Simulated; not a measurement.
Superlattices of relaxed bulk CdTe (F-43m, 35.22 Å³/atom, gap on the mesh 1.17 eV) and HgTe in the same structure; m/n counts planes of the exchanged element, first for CdTe. Cell and atoms are relaxed, and the formation energy counts from both relaxed end members.

Method: DFT r2SCAN, scalar-relativistic, plane waves, PAW.

Cutoff 500 eV, Gaussian smearing of 0.10 eV, energies at zero smearing, symmetry of each start kept, no spin polarisation.

```
          start atoms k mesh formation energy (meV/atom) volume (Å³/atom) gap on the mesh (eV)
1/2 along [110]      6   8×8×8                          4.1             35.42                     0
5/1 along [001]     12   8×8×2                          1.6             35.29                  0.82
```

Spin-orbit coupling is left out, which matters for the bands of heavy elements.

Small energy differences in metals hang on the k mesh (about 10 mJ/m² or 1 to 2 meV/atom on the mesh of the relaxation).

Cost: 2 runs of about 41 core-minutes in all, on Arm Neoverse V2 (shared hosts).